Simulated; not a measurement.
Runs of the program on EuZn2Sb2. It takes space group P-3m1 (No. 164, trigonal). The conventional cell has a = 4.511 Å, b = 4.511 Å, c = 7.523 Å, α = 90.00°, β = 90.00°, γ = 120.00°. Eu (site symmetry -3m) is surrounded by 6 Sb at 3.29 Å and 6 Zn at 3.77 Å. Sb (site symmetry 3m) has 4 Zn at 2.70 to 2.79 Å as nearest neighbours. Zn (site symmetry 3m) has 4 Sb at 2.70 to 2.79 Å as nearest neighbours. The cell is a database's computed one.

| spin | fixed moment (μB) | pressure (GPa) | moment (μB) | largest force (eV/Å) |
| --- | --- | --- | --- | --- |
| collinear, ferromagnetic start | 14.0 | 11.2 | 14.00 | (a) |
| collinear, ferromagnetic start | 10.5 | 4.0 | 10.50 | 0.19 |
| collinear, ferromagnetic start | 1.8 | 0.1 | 1.80 | 0.21 |
| collinear, ferromagnetic start | 3.5 | (c) | 3.50 | 0.18 |
| collinear, ferromagnetic start | 5.2 | 0.8 | 5.20 | 0.14 |
| collinear, program default start | 0.0 | -0.5 | 0.00 | 0.31 |
| collinear, ferromagnetic start | 8.8 | 1.6 | 8.80 | (b) |
| collinear, ferromagnetic start | 7.0 | 0.8 | 7.00 | 0.16 |

Alike in all rows: task single point; level PBE; potentials or basis built-in PAW; cell as given; k mesh 6 × 6 × 3; cutoff (eV) 420; smearing fermi-dirac 0.05 eV.

Fill in the values left out.

(a) 0.49; (b) 0.17; (c) 2.0.

Caveats: the total moment is fixed, so each spin has its own Fermi level; the thresholds are loose for stress; a cell with one magnetic atom can't hold antiferromagnetic order, which such compounds often take (some runs).

Run times: 8 timed runs behind this (PBE single point; inputs of 5 atoms) took 10 to 27 s of wall time each (median 14 s), on 2 threads of Arm Neoverse V2. Launch command: `dft run input.yaml --threads 2 --pin off --max-ram 5632MiB --backend cpu --events-out ev --progress --plain --runs-dir out`. The hosts were shared, so the times are rough. The program was a development build.
